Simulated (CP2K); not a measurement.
A run of CP2K 2026.2 is set up as follows.

The input alp_scf.inp:

```
&GLOBAL
  PROJECT alp_scf
  RUN_TYPE ENERGY_FORCE
  PRINT_LEVEL LOW
&END GLOBAL
&FORCE_EVAL
  METHOD QS
  STRESS_TENSOR ANALYTICAL
  &DFT
    BASIS_SET_FILE_NAME BASIS_MOLOPT_UZH
    POTENTIAL_FILE_NAME POTENTIAL_UZH
    &MGRID
      CUTOFF 450
      REL_CUTOFF 60
      NGRIDS 5
    &END MGRID
    &QS
      METHOD GPW
      EPS_DEFAULT 1.0E-9
    &END QS
    &KPOINTS
      SCHEME MONKHORST-PACK 8 8 8
      GAMMA_CENTERED T
      SYMMETRY T
      SYMMETRY_BACKEND SPGLIB
    &END KPOINTS
    &SCF
      SCF_GUESS ATOMIC
      EPS_SCF 1.0E-6
      MAX_SCF 100
      ADDED_MOS 10
      CHOLESKY OFF
      EPS_EIGVAL 1.0E-7
      &DIAGONALIZATION ON
        ALGORITHM STANDARD
      &END DIAGONALIZATION
      &MIXING ON
        METHOD BROYDEN_MIXING
        ALPHA 0.4
        BETA 1.5
        NBUFFER 8
      &END MIXING
      &SMEAR ON
        METHOD FERMI_DIRAC
        ELECTRONIC_TEMPERATURE [K] 580.226
      &END SMEAR
    &END SCF
    &XC
      &XC_FUNCTIONAL
        &GGA_X_RPBE
        &END GGA_X_RPBE
        &GGA_C_PBE
        &END GGA_C_PBE
      &END XC_FUNCTIONAL
      &VDW_POTENTIAL
        POTENTIAL_TYPE PAIR_POTENTIAL
        &PAIR_POTENTIAL
          TYPE DFTD4
          REFERENCE_FUNCTIONAL RPBE
          D4_CUTOFF 20
        &END PAIR_POTENTIAL
      &END VDW_POTENTIAL
    &END XC
    &PRINT
      &KPOINTS ON
      &END KPOINTS
      &MULLIKEN ON
      &END MULLIKEN
      &MO ON
        ENERGIES T
        OCCUPATION_NUMBERS T
        &EACH
          QS_SCF 0
        &END EACH
        ADD_LAST NUMERIC
      &END MO
      &E_DENSITY_CUBE ON
        STRIDE 1
      &END E_DENSITY_CUBE
      &V_HARTREE_CUBE ON
        STRIDE 1
      &END V_HARTREE_CUBE
      &ELF_CUBE ON
        STRIDE 1
      &END ELF_CUBE
    &END PRINT
  &END DFT
  &SUBSYS
    &CELL
      A 3.8544390642 0.0000000000 0.0000000000
      B 1.9272195321 3.3380421470 0.0000000000
      C 1.9272195321 1.1126807157 3.1471363174
      PERIODIC XYZ
    &END CELL
    &COORD
      SCALED
      P   0.7500000000 0.7500000000 0.7500000000
      Al  0.0000000000 0.0000000000 0.0000000000
    &END COORD
    &KIND P
      BASIS_SET TZVP-MOLOPT-PBE-GTH-q5
      POTENTIAL GTH-PBE-q5
    &END KIND
    &KIND Al
      BASIS_SET TZVP-MOLOPT-PBE-GTH-q3
      POTENTIAL GTH-PBE-q3
    &END KIND
    &PRINT
      &ATOMIC_COORDINATES ON
      &END ATOMIC_COORDINATES
      &CELL ON
      &END CELL
      &SYMMETRY ON
      &END SYMMETRY
    &END PRINT
  &END SUBSYS
  &PRINT
    &FORCES ON
    &END FORCES
    &STRESS_TENSOR ON
    &END STRESS_TENSOR
  &END PRINT
&END FORCE_EVAL
```

Potentials or basis: POTENTIAL_UZH P GTH-PBE-q5, Al GTH-PBE-q3; TZVP-MOLOPT-PBE-GTH basis.

The run is started by

```console
$ OMP_NUM_THREADS=1 cp2k.psmp -i alp_scf.inp -o alp_scf.out
```

Question: What does it give for the band gap on the k mesh?

Answer: 1.74 eV, indirect (least direct gap 3.40 eV).

Question: Predict the pressure.

Answer: -2.6 GPa.

Question: Estimate the Mulliken charges.

Answer: P -0.59; Al +0.59 e.

Caveat: the potentials were made for another functional, which shifts forces and pressure; the basis of atomic orbitals isn't converged, which shifts pressures, moduli and gaps.

**Measured values to compare with.**

A printed reference work, data compilation reports, for a bulk crystal of AlP at 4.2 K: band gap 2.505 eV (indirect).

Against the measured gap of AlP, 2.505 eV (indirect; 4.2 K; a printed reference work, data compilation), the calculated 1.74 eV is off by -0.76 eV. The value is that of RPBE+D4 in an atomic basis (POTENTIAL_UZH P GTH-PBE-q5, Al GTH-PBE-q3; TZVP-MOLOPT-PBE-GTH basis), whose error adds to the functional's, on a finite k mesh, which can miss the band edges, without temperature or zero-point motion. Semilocal functionals fall short of measured gaps as a rule.

The RPBE+D4 single point behind this (2 atoms in its input) took 23 s on one thread of Intel Xeon 6975P-C (Granite Rapids). The host was shared with other jobs.
